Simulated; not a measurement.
## SnS$_{2}$: zone-centre modes at 8 GPa

Method: DFT PBE, scalar-relativistic, plane waves, PAW. Cutoff 420 eV, 12×12×4 k-points (Γ-centred), fixed occupations. No spin polarisation. Phonons by linear response, acoustic sum rule imposed.

The cell, relaxed at 8 GPa:
```yaml
crystal:
  lattice:
    - [3.60445, 0.00000, 0.00000]
    - [-1.80223, 3.12155, 0.00000]
    - [0.00000, 0.00000, 10.82356]
  atoms:
    - { symbol: Sn, position: [0.33333, 0.66667, 0.62531] }
    - { symbol: Sn, position: [0.66667, 0.33333, 0.12531] }
    - { symbol: S, position: [0.66667, 0.33333, 0.76146] }
    - { symbol: S, position: [0.33333, 0.66667, 0.26146] }
    - { symbol: S, position: [0.00000, 0.00000, 0.98822] }
    - { symbol: S, position: [0.00000, 0.00000, 0.48822] }
```

The crystal is built of layers and no dispersion correction was added, so the binding between them is poorly described, and with it their spacing and whatever depends on it. Spin–orbit coupling is left out, which matters for heavy elements. Other phases may be more stable at this pressure. The run warned that the force constants aren't converged on this k mesh, so the frequencies and all that is formed from them are rough. The bands were filled as in an insulator; under compression the gap may have closed between mesh points.

Optical modes at Γ; i marks an imaginary frequency:
```tsv
frequency (THz)	degeneracy	IR intensity of the level ((D/Å)²/amu)
1.40	2	0.00
2.55	1	0.00
5.98	2	0.00
6.45	2	39.16
6.76	2	13.53
7.13	2	0.00
9.45	1	0.00
9.66	1	0.40
10.35	1	6.50
10.94	1	0.00
```

All 15 optical modes at Γ are real: no displacement of atoms at fixed cell lowers the energy to second order. Strains and modes at other wave vectors aren't tested by this run.

This form isn't the usual stable structure of the compound at low pressure.

Cost: 1 run of about 7.2 core-minutes, on Intel Xeon 6975P-C (Granite Rapids) (shared hosts).